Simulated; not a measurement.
Al4C3 (R-3m) from a database structure at its r2SCAN geometry, run at 2 levels of theory. Spin-unpolarised throughout; all numbers are computed.

The r2SCAN input:
```yaml
crystal:
  lattice:
    - [1.6685116485, 0.9633156494, 8.3155184655]
    - [-1.6685116485, 0.9633156494, 8.3155184655]
    - [0.0, -1.9266312988, 8.3155184655]
  atoms:
    - { symbol: Al, position: [0.8698911429, 0.8698911429, 0.8698911429] }
    - { symbol: Al, position: [0.1301088571, 0.1301088571, 0.1301088571] }
    - { symbol: Al, position: [0.7065154798, 0.7065154798, 0.7065154798] }
    - { symbol: Al, position: [0.2934845202, 0.2934845202, 0.2934845202] }
    - { symbol: C, position: [0.7832506817, 0.7832506817, 0.7832506817] }
    - { symbol: C, position: [0.2167493183, 0.2167493183, 0.2167493183] }
    - { symbol: C, position: [0.0, 0.0, 0.0] }
kpoints:
  mp_grid: { grid: [8, 8, 8] }
  band_path:
    path:
      - [0.0, 0.0, 0.0]
      - [0.5, 0.5, 0.5]
      - [0.824386542, 0.175613458, 0.5]
      - [0.5, -0.175613458, 0.175613458]
      - [0.5, 0.0, 0.0]
      - [0.337806729, -0.337806729, 0.0]
      - [0.662193271, 0.0, 0.337806729]
      - [0.5, 0.0, 0.5]
      - [0.0, 0.0, 0.5]
    npoints: 1
hamiltonian:
  xc: r2scan
scf:
  occupations: { method: fixed }
  n_extra_bands: 5
output:
  forces: true
  stress: true
  eigenvalues: true
```

Main results, then, where recorded, the levels near the gap in eV from the Fermi energy (columns number the bands from 0), one row a point of the path (Γ, T, H₂, H₀, L, S₀, S₂, F, L):
```
Crystal: 7 atoms, lattice volume = 80.193 Å³
Symmetry: 12 space group operations
Space group: R-3m (ITA 166)
```
```
Basis set: ecut = 500 eV, 2011 PW (Γ), FFT grids on a1−a3, a2−a3, a3
k-points: 65 of 512
SCF converged after 8 iterations
Free energy (F): -2918.190688 eV
Fermi energy:    8.074567 eV
--- Forces (eV/Å), atoms counted from 1 ---
  atom   1  Al      0.00000      0.00000    -0.00370
  atom   2  Al      0.00000      0.00000      0.00370
  atom   3  Al      0.00000      0.00000      0.00099
  atom   4  Al      0.00000      0.00000    -0.00099
  atom   5  C       0.00000      0.00000    -0.00294
  atom   6  C       0.00000      0.00000      0.00294
  atom   7  C       0.00000      0.00000      0.00000
--- Stress (GPa, compression-positive) ---
        0.011415       0.000000       0.000000
        0.000000       0.011415       0.000000
        0.000000       0.000000       0.006999
  P = ⅓ Tr σ = 0.0099 GPa (0.099 kbar)
```
```tsv
band_8	band_9	band_10	band_11	band_12	band_13	band_14
-0.833	-0.361	0.000	0.000	3.508	4.647	6.067
-0.737	-0.737	-0.062	-0.062	3.747	5.541	6.177
-3.350	-3.138	-2.183	-1.257	2.742	4.054	5.066
-3.350	-3.138	-2.183	-1.257	2.742	4.054	5.066
-2.724	-2.233	-1.924	-0.697	1.705	3.277	4.070
-3.402	-2.959	-2.306	-1.259	2.740	4.043	4.962
-3.402	-2.959	-2.306	-1.259	2.740	4.043	4.962
-2.698	-2.008	-1.389	-0.894	1.793	2.900	4.275
-2.724	-2.233	-1.924	-0.697	1.705	3.277	4.070
```

r2SCAN gives an indirect gap of 1.70 eV, from Γ to L; the least direct gap is 2.40 eV at L.

PBE0. Against the first input these blocks differ (the band path and keys that only write files left aside):
```yaml
kpoints:
  mp_grid: { grid: [6, 6, 6] }
hamiltonian:
  xc: pbe0
```

```
Basis set: ecut = 420 eV, 1569 PW (Γ), FFT grids on a1−a3, a2−a3, a3
k-points: 32 of 216
hybrid outer 1: dexx = +1.402e-2 eV, tail = 1.33e-5 eV
hybrid outer 2: dexx = +3.517e-7 eV, tail = 1.41e-8 eV, Δε = 7.92e-4 eV, ΔF = 1.05e-3 eV/Å
hybrid SCF converged: 2 outer / 12 inner (+4 warm-up)
Free energy (F): -2906.277032 eV
Fermi energy:    7.208120 eV
--- Forces (eV/Å), atoms counted from 1 ---
  atom   1  Al      0.00000      0.00000      0.00761
  atom   2  Al      0.00000      0.00000    -0.00761
  atom   3  Al      0.00000      0.00000      0.00788
  atom   4  Al      0.00000      0.00000    -0.00788
  atom   5  C       0.00000      0.00000    -0.02451
  atom   6  C       0.00000      0.00000      0.02451
  atom   7  C       0.00000      0.00000      0.00000
--- Stress (GPa, compression-positive) ---
       -0.852479       0.000000       0.000000
        0.000000      -0.852479       0.000000
        0.000000       0.000000      -0.635474
  P = ⅓ Tr σ = -0.7801 GPa (-7.801 kbar)
```
```tsv
band_8	band_9	band_10	band_11	band_12	band_13	band_14
-0.893	-0.316	0.000	0.000	4.845	5.916	7.448
-0.766	-0.766	-0.072	-0.072	5.101	6.805	7.503
-3.501	-3.371	-2.289	-1.277	3.882	5.256	6.362
-3.501	-3.371	-2.289	-1.277	3.882	5.256	6.362
-2.811	-2.390	-1.988	-0.739	2.859	4.473	5.273
-3.598	-3.135	-2.422	-1.282	3.880	5.242	6.253
-3.598	-3.135	-2.422	-1.282	3.880	5.242	6.253
-2.842	-2.111	-1.399	-0.961	2.969	4.070	5.507
-2.811	-2.390	-1.988	-0.739	2.859	4.473	5.273
```

With PBE0 the valence top lies at Γ and the conduction bottom at L, 2.86 eV higher; the smallest vertical gap, at L, is 3.60 eV. The mean pressure at these positions is -0.8 GPa, compression counted positive. The stress of a hybrid is loosely converged here.

The hybrids run on coarser meshes, which limits their stresses and small splittings of levels.

Totals of different functionals can't be compared.

Wall times with 7 atoms in the input: PBE band structure, 2.5 s; r2SCAN single point, 4.8 s; PBE relaxation, 11 s; r2SCAN relaxation, 17 s; PBE0 single point, 1.7 min. They ran on 4 threads of Arm Neoverse V1. Launch command: `dft run input.yaml --threads 4 --pin off --max-ram 5529MiB --backend cpu --events-out ev --progress --plain --runs-dir out`. The times give a sense of scale, and aren't a controlled comparison. The hosts were shared, so the times are rough. The program was a development build.
